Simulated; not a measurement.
Crystal: CdHg2.

```
CELL_PARAMETERS angstrom
-2.05287 2.05287 4.49223
2.05287 -2.05287 4.49223
2.05287 2.05287 -4.49223
ATOMIC_POSITIONS crystal
Hg 0.66672 0.66672 0.00000
Hg 0.33328 0.33328 0.00000
Cd 0.00000 0.00000 0.00000
```

The cell comes from a database or a generator and needn't be the stable form of this composition.

| Quantity | Value |
| --- | --- |
| Program | unnamed code |
| Task | single point |
| Functional | PBE |
| Potentials or basis | built-in PAW |
| Cutoff | 420 eV (not typed: the program's choice for these potentials) |
| k mesh | 9 × 9 × 9 |
| Occupations | fermi-dirac, width 0.05 eV |
| Spin | no spin polarisation |

On this cell: pressure -0.1 GPa; largest force 0.004 eV/Å; band gap on the k mesh none (metal or under the smearing width).

The same run follows on a disturbed copy (atoms moved at random, drawn with an rms of 0.05 Å):

```
Hg Cd
1.0
    -2.05287    2.05287    4.49223
     2.05287   -2.05287    4.49223
     2.05287    2.05287   -4.49223
Hg Cd
2 1
Direct
  0.67710 0.66005 0.01106
  0.33124 0.33002 0.00198
  0.99883 0.00512 0.99954
```

Problem. What does the disturbed cell give?

Solution. The energy (extrapolated to zero smearing) moves by +2.3 meV/atom; pressure -0.1 GPa; largest force 0.187 eV/Å; band gap on the k mesh none (metal or under the smearing width).

Forces on the atoms (eV/Å):
```
Hg   0.019 -0.061  0.085
Hg  -0.004  0.019  0.096
Cd  -0.016  0.042 -0.182
```

Stress tensor (GPa, compression positive):
```
 0.07 -0.02 -0.01
-0.02  0.04  0.05
-0.01  0.05 -0.29
```

Run times: of two timed runs behind this (PBE single point; inputs of 3 atoms), the shorter needed 6.5 s of wall time and the longer 41 s, on 2 threads of Arm Neoverse V2. Launch command: `dft run input.yaml --threads 2 --pin off --max-ram 5120MiB --backend cpu --events-out ev --progress --plain --runs-dir out`. The hosts were shared, so the times are rough. The program was a development build.
